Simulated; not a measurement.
# Non-collinear states of MnPt (P4/mmm)

```
Mn Pt
1.0
     2.83000   -2.83000    0.00000
     2.83000    2.83000    0.00000
     2.83000    0.00000    3.66000
Mn Pt
2 2
Direct
  0.00000 0.00000 0.00000
  0.50000 0.50000 0.00000
  0.75000 0.25000 0.50000
  0.25000 0.75000 0.50000
```

The source of the geometry is a structure as deposited in COD, repeated to hold the magnetic orders; atoms and cell stay fixed.

Common settings: PBE, 9×9×9 k mesh, Fermi–Dirac smearing of 0.05 eV. PAW means the program on its default frozen-core files; LAPW is all-electron LAPW. Site moments are integrated in spheres about the atoms, whose radii differ between the methods. Start moments of the first PAW run (μB): Mn1 3.7, Mn2 3.7, Pt3 0.4, Pt4 0.4.

The runs use spinors without spin–orbit coupling. In the held states a penalty keeps the direction of every atom that starts with a moment, the untilted ones along z, with sizes free, and the energy is taken at the target. Energies count from the run that starts parallel.

```
                               state  ΔF PAW (meV/atom)  ΔF LAPW (meV/atom)  largest moment, PAW (μB)  size of M, PAW (μB/cell)  directions kept
         parallel moments on spinors                0.0                 0.0                      3.73                         ?              yes
   Mn2 tilted by 20° from z and held               -3.4                -3.4                      3.73                         ?              yes
   Mn2 tilted by 50° from z and held              -21.4                   –                      3.71                      7.39              yes
   Mn2 tilted by 90° from z and held              -60.0                   –                      3.68                      5.54              yes
start Mn1↑ Mn2↓ Pt3↑ Pt4↑ on spinors             -132.7              -132.4                      3.64                      0.00               no
```

Q: What belongs in the row "Mn2 tilted by 20° from z and held", column "size of M, PAW (μB/cell)"?

A: 8.19.

Q: Give the missing entry: row "parallel moments on spinors", column "size of M, PAW (μB/cell)".

A: 8.34.

For the state «start Mn1↑ Mn2↓ Pt3↑ Pt4↑ on spinors», by PAW: Site moments (μB): Mn1 (0.00, 0.00, 3.64); Mn2 (0.00, 0.00, -3.64); Pt3 (0.00, 0.00, 0.00); Pt4 (0.00, 0.00, 0.00). Cell moment 0.00 μB.

The runs typed with the search for lower states off end where their start leads. Spin–orbit coupling is left out although heavy atoms are present. These are results for the start and cell typed. The real compound can order otherwise, in a larger cell, or not at all, since semilocal functionals at zero temperature often overstate magnetism. Left out because they lost a held moment or its direction: PAW, Mn2 tilted by 130° from z and held; LAPW, Mn2 tilted by 130° from z and held; PAW, Mn2 tilted by 160° from z and held.

Time and hardware: 8 timed runs behind this (inputs of 4 atoms) took 34 s to 18 min of wall time each (median 71 s), on 2 threads of Intel Xeon Platinum 8488C (Sapphire Rapids). Launch command: `dft run input.yaml --threads 2 --pin off --max-ram 6144MiB --backend cpu --events-out ev --progress --plain --runs-dir out`. The hosts were shared, and the program was a development build.
